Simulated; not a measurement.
# LiF: what changed settings do

The reference input for the program (plane-wave DFT with PAW):

```yaml
crystal:
  lattice:
    - [0.0, 2.0417135738, 2.0417135738]
    - [2.0417135738, 0.0, 2.0417135738]
    - [2.0417135738, 2.0417135738, 0.0]
  atoms:
    - { symbol: Li, position: [0.0, 0.0, 0.0] }
    - { symbol: F, position: [0.5, 0.5, 0.5] }
basis:
  ecutwfc: 420
kpoints:
  mp_grid: { grid: [10, 10, 10] }
hamiltonian:
  xc: pbe
scf:
  occupations: { method: gaussian, width: 0.1 }
output:
  forces: true
  stress: true
  eigenvalues: true
```

Command:

```bash
dft run input.yaml --threads 1 --pin off --max-ram 1331MiB --backend cpu --events-out ev --progress --plain --runs-dir out
```

The run converges in 7 SCF iterations on 47 irreducible k-points: pressure -0.75 GPa, gap on the sampled k-points 8.73 eV.

These settings were drawn at random to show what each does; none of the numbers is a converged property of the crystal. Each trial's input is given as a difference from the reference's; energies are extrapolated to zero smearing where there is one, and pressure is positive in compression. Charged cells sit in a uniform background, and their pressures hang on that convention.

Trial 1:

```diff
 kpoints:
-  mp_grid: { grid: [10, 10, 10] }
+  mp_grid: { grid: [4, 4, 4] }
 hamiltonian:
+  hubbard: { sites: [{ species: F, l: f, u_eff: 5.0 }] }
 scf:
+  max_iter: 95
+magnetization:
+  spin_polarized: true
+  initial_magnetization: 4.0
+dielectric:
+  field_mesh: kpoints
```

The program refuses the input:

```text
Error: dielectric: with output.stress: true / relax.cell: / md.ensemble: npt_langevin / elastic: — a dielectric run assembles no stress — the request is not carried onto its reference SCF, so the run would end without the tensor the deck asked for; drop the stress request and compute the stress in a separate scf run of the same crystal
```

Next try, with these keys changed back:

```diff
-dielectric:
-  field_mesh: kpoints
```

The program refuses the input:

```text
Error: inconsistent input (hamiltonian.hubbard.sites[].l, hamiltonian.hubbard.sites[].shell): the file of F doesn't list 4f, and it can't be added: PBE doesn't bind the shell 4f of the free atom, whose level lies at +1.15 eV. Type an atom or ion with it (hamiltonian.pseudopotentials.projection_atoms), take another file or name another shell
```

Next try, with these keys changed back:

```diff
 hamiltonian:
-  hubbard: { sites: [{ species: F, l: f, u_eff: 5.0 }] }
```

The run converges in 15 SCF iterations on 8 irreducible k-points: energy 0.73 meV per atom above the reference, pressure -0.72 GPa, gap on the sampled k-points 8.73 eV, cell moment 0.00 μB. It warns that the starting moments were lost.

Trial 2 (volume scaled):

```diff
 crystal:
   lattice:
-    - [0.0, 2.0417135738, 2.0417135738]
-    - [2.0417135738, 0.0, 2.0417135738]
-    - [2.0417135738, 2.0417135738, 0.0]
+    - [0.0, 2.1139877954, 2.1139877954]
+    - [2.1139877954, 0.0, 2.1139877954]
+    - [2.1139877954, 2.1139877954, 0.0]
+total_charge: -1
 basis:
-  ecutwfc: 420
+  ecutwfc: 240
 kpoints:
-  mp_grid: { grid: [10, 10, 10] }
+  mp_grid: { grid: [4, 4, 4], shift: [0, 0, 0.5] }
 hamiltonian:
-  xc: pbe
+  xc: pbesol
+  dispersion: d3bj
 scf:
+  n_extra_bands: 8
 output:
+  populations: true
+accuracy: medium
```

The run converges in 7 SCF iterations on 10 irreducible k-points: pressure -15.47 GPa (with the neutralising background of the charged cell) (unreliable at so low a cutoff), no gap. It warns that the cutoff lies under the recommended one, 420 eV for these potentials; that the mesh lowers the symmetry.

Trial 3 (left-handed cell):

```diff
 crystal:
   lattice:
-    - [0.0, 2.0417135738, 2.0417135738]
-    - [2.0417135738, 0.0, 2.0417135738]
-    - [2.0417135738, 2.0417135738, 0.0]
+    - [2.0417135738, 0.0, 2.0417135738]
+    - [0.0, 2.0417135738, 2.0417135738]
+    - [2.0417135738, 2.0417135738, 0.0]
+total_charge: -0.5
 kpoints:
-  mp_grid: { grid: [10, 10, 10] }
+  mp_grid: { grid: [6, 6, 6] }
 hamiltonian:
-  xc: pbe
+  xc: lda
 scf:
+  max_iter: 61
 output:
-  forces: true
+  forces: false
+relax:
+  adjacent_minimum: "off"
+  f_tol: 0.02
+  max_steps: 10
```

The relaxation ends after 1 step and 6 SCF iterations, 0.00 meV per atom in free energy under its start, at 8.51 Å³/atom: pressure -6.21 GPa (with the neutralising background of the charged cell), no gap. It warns that the SCF threshold is loose for the stress.

Trial 4:

```diff
 hamiltonian:
-  xc: pbe
+  xc: pbesol
```

The run converges in 6 SCF iterations on 47 irreducible k-points: pressure -3.60 GPa, gap on the sampled k-points 8.57 eV.

Trial 5:

```diff
 basis:
-  ecutwfc: 420
+  ecutwfc: 290
```

The run converges in 7 SCF iterations on 47 irreducible k-points: energy 466 meV per atom above the reference, pressure -0.30 GPa, gap on the sampled k-points 8.69 eV. It warns that the cutoff lies under the recommended one, 420 eV for these potentials.

Trial 6:

```diff
 basis:
+  ecutrho_ratio: 8
 kpoints:
-  mp_grid: { grid: [10, 10, 10] }
+  mp_grid: { grid: [4, 4, 4] }
 scf:
-  occupations: { method: gaussian, width: 0.1 }
+  occupations: { method: fixed }
+  convergence: { dr2_threshold: "1e-7 eV" }
 output:
+  dos: { method: smearing }
```

The run converges in 7 SCF iterations on 8 irreducible k-points: energy 0.73 meV per atom above the reference, pressure -0.72 GPa, gap on the sampled k-points 8.73 eV. It warns that the SCF threshold is loose for the stress.

Trial 7:

```diff
 crystal:
   atoms:
-    - { symbol: Li, position: [0.0, 0.0, 0.0] }
-    - { symbol: F, position: [0.5, 0.5, 0.5] }
+    - { symbol: Li, position: [0.706, 0.412, 0.71] }
+    - { symbol: F, position: [1.206, 0.912, 1.21] }
 basis:
-  ecutwfc: 420
+  ecutwfc: 270
 hamiltonian:
-  xc: pbe
+  xc: hse03
 scf:
-  occupations: { method: gaussian, width: 0.1 }
+  occupations: { method: tetrahedron_uncorrected }
+  eigensolver: { kind: davidson }
+  max_iter: 61
 output:
+  populations: true
```

The program refuses the input:

```text
Error: YAML parse error: error: line 14 column 7: hamiltonian.xc: unknown variant `hse03`, expected one of `lda`, `lda-pw`, `pw92`, `pbe`, `pbesol`, `rpbe`, `revpbe`, `blyp`, `pbe0`, `revpbe0`, `b3lyp`, `b3lyp5`, `hse06`, `wpbeh`, `hiss`, `lc_wpbe`, `cam_b3lyp`, `hf`, `r2scan` …
```

Next try, with these keys changed back:

```diff
 hamiltonian:
-  xc: hse03
+  xc: pbe
```

The run converges in 6 SCF iterations on 47 irreducible k-points: energy 840 meV per atom above the reference, pressure -3.45 GPa, gap on the sampled k-points 8.73 eV. It warns that the printed bands weren't solved further after the SCF; that the cutoff lies under the recommended one, 420 eV for these potentials.

Trial 8 (origin moved):

```diff
 crystal:
   atoms:
-    - { symbol: Li, position: [0.0, 0.0, 0.0] }
-    - { symbol: F, position: [0.5, 0.5, 0.5] }
+    - { symbol: Li, position: [0.722, 0.891, 0.631] }
+    - { symbol: F, position: [1.222, 1.391, 1.131] }
+  symmetry: { detect: false }
 basis:
+  ecutrho_ratio: 12
 kpoints:
-  mp_grid: { grid: [10, 10, 10] }
+  mp_grid: { grid: [4, 4, 4], shift: [0.07, 0.72, 0.34] }
 scf:
-  occupations: { method: gaussian, width: 0.1 }
+  occupations: { method: gaussian, width: 0.041 }
+  max_iter: 40
+magnetization:
+  spin_polarized: true
+  initial_magnetization: 6.0
```

The run converges in 14 SCF iterations on 64 irreducible k-points: energy 0.18 meV per atom below the reference, pressure -0.75 GPa, gap on the sampled k-points 9.21 eV, cell moment 0.00 μB. It warns that the starting moments were lost.

Trial 9:

```diff
 kpoints:
-  mp_grid: { grid: [10, 10, 10] }
+  mp_grid: { kspacing: 0.32 }
 scf:
-  occupations: { method: gaussian, width: 0.1 }
+  occupations: { method: gaussian }
+  max_iter: 100
```

The run converges in 7 SCF iterations on 35 irreducible k-points: energy 0.04 meV per atom below the reference, pressure -0.75 GPa, gap on the sampled k-points 8.73 eV.

Trial 10:

```diff
 scf:
+  convergence: { dr2_threshold: "1e-5 eV" }
+magnetization:
+  spin_polarized: true
+  initial_magnetization: 4.0
+  spin_locking: { lock_magnetization: hard }
```

The run converges in 7 SCF iterations on 47 irreducible k-points: energy 14.60 eV per atom above the reference, pressure 130 GPa, cell moment 4.00 μB. It warns that the SCF threshold is loose for the forces; that the SCF threshold is loose for the stress.

Run times: 14 of the runs behind this took 1 to 9.6 s of wall time each (median 1.7 s), on one thread (processor not recorded). Among them: PBEsol+D3(BJ) single point, 1 s; LDA relaxation, 1.4 s; PBE single point (8 runs), 1.3 to 9.6 s each; PBEsol single point, 2 s. Each time covers all that its run computed. The program was a development build.
